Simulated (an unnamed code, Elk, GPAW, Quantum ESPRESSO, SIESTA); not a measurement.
# One calculation of Sb, 5 ways

```
Sb
1.0
    -1.87134    1.87134    1.87134
     1.87134   -1.87134    1.87134
     1.87134    1.87134   -1.87134
Sb
1
Direct
  0.00000 0.00000 0.00000
```

This isn't the form of Sb at room conditions, which is rhombohedral.

Alike in all runs: task equation of state; functional LDA; k mesh 10 × 10 × 10; occupations fermi-dirac, width 0.05 eV; no spin polarisation; no spin-orbit coupling. LDA stands for any of its common fits.

```json
{"program and potentials": "SIESTA, files PseudoDojo sr-lda-0.4.1-standard, DZP (energy shift 0.003 Ry; two zetas on semicore shells)", "plane-wave cutoff (eV)": "-", "notes": "atomic basis", "equilibrium volume (Å³/atom)": "26.37", "bulk modulus (GPa)": "72.0"}
{"program and potentials": "Quantum ESPRESSO, GBRV 1.5 LDA", "plane-wave cutoff (eV)": "612", "notes": "-", "equilibrium volume (Å³/atom)": "25.80", "bulk modulus (GPa)": "70.4"}
{"program and potentials": "GPAW, the program's PAW data sets (release 1.2.1) made for this functional", "plane-wave cutoff (eV)": "600", "notes": "-", "equilibrium volume (Å³/atom)": "25.61", "bulk modulus (GPa)": "70.4"}
{"program and potentials": "unnamed code, all-electron LAPW, scalar-relativistic", "plane-wave cutoff (eV)": "-", "notes": "-", "equilibrium volume (Å³/atom)": "25.75", "bulk modulus (GPa)": "70.4"}
{"program and potentials": "Elk, all-electron APW+lo, large basis", "plane-wave cutoff (eV)": "-", "notes": "-", "equilibrium volume (Å³/atom)": "25.76", "bulk modulus (GPa)": "70.1"}
```

The equilibrium volume spans 25.61 (GPAW, the program's PAW data sets (release 1.2.1) made for this functional) to 26.37 Å³/atom (SIESTA, files PseudoDojo sr-lda-0.4.1-standard, DZP (energy shift 0.003 Ry; two zetas on semicore shells)), with all-electron results at 25.75 to 25.76. The bulk modulus spans 70.1 (Elk, all-electron APW+lo, large basis) to 72.0 GPa (SIESTA, files PseudoDojo sr-lda-0.4.1-standard, DZP (energy shift 0.003 Ry; two zetas on semicore shells)), with all-electron results at 70.1 to 70.4. Rows in atomic bases carry the error of their basis and grid, which can be large.

The functional is the same throughout but for its coding, so the spread measures potentials, basis and numerics; runs on potential files found faulty are left out.

Wall times: LDA equation of state in the unnamed code, 8.5 s on one thread; time covers all that its run computed. The hosts were shared, and the unnamed code was a development build. Quantum ESPRESSO was version 7.5.
